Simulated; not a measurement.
**SnSeS under changes of volume**

One of the cells (25.975 Å³/atom); the others are scaled copies at fixed shape and fractional positions:

```
Sn Se S
1.0
     3.76020    0.00000    0.00000
    -1.88010    3.25643    0.00000
     0.00000    0.00000    6.36403
Sn Se S
1 1 1
Direct
  0.33333 0.66667 0.00765
  0.00000 0.00000 0.75771
  0.66667 0.33333 0.23464
```

The cell comes from a database or a generator and needn't be the stable form of this composition.

| Item | Value |
| --- | --- |
| Program | unnamed code |
| Functional | r2SCAN |
| Potentials or basis | built-in PAW |
| Cutoff | 500 eV (not typed: the program's choice for these potentials) |
| k mesh | 8 × 8 × 4 |
| Occupations | fermi-dirac, width 0.05 eV |
| Spin | no spin polarisation |

```csv
volume (Å³/atom),energy over the lowest point (meV/atom),pressure (GPa),gap on the mesh (eV),largest force (eV/Å)
24.417,22.44,5.0,1.43,0.656
24.936,9.44,3.1,1.38,0.412
25.456,2.17,1.4,1.34,0.188
25.975,0.00,-0.1,1.29,0.017
26.495,2.38,-1.4,1.25,0.206
27.015,?,?,?,?
27.534,18.88,-3.6,1.17,0.538
```

Problem. What does the run at 27.015 Å³/atom give?

Solution. Energy over the lowest point 8.82 meV/atom; pressure -2.6 GPa; gap on the mesh 1.21 eV; largest force 0.379 eV/Å.

Worked out: A Birch-Murnaghan fit of order 3 (a polynomial in V^(-2/3)) to the other rows has its minimum at 25.95 Å³/atom with B0 = V·E''(V) = 70 GPa and B' = 4.7 at fixed shape and positions, which overstates the stiffness. It gives 8.83 meV/atom at 27.015 Å³/atom, against the run's 8.82, and -dE/dV = -2.6 GPa, against -2.6. A straight line through the other rows of the gap, of slope -2.16 eV per unit of ln V, gives 1.21 eV, against the run's 1.21.

Energies are extrapolated to zero smearing.

Caveats: spin-orbit coupling is left out, which moves the levels of the heavy elements; the PAW data sets come from PBE, with cores solved anew for the run's functional, which leaves a small shift of forces and pressure.

A mesh can miss the band edges.

Run times: 7 timed runs behind this (r2SCAN single point; inputs of 3 atoms) took 7.6 to 13 s of wall time each (median 9.8 s), on 2 threads of AMD EPYC 7R43 (Zen 3). Launch command: `dft run input.yaml --threads 2 --pin off --max-ram 5632MiB --backend cpu --events-out ev --progress --plain --runs-dir out`. The hosts were shared with other jobs. The program was a development build.
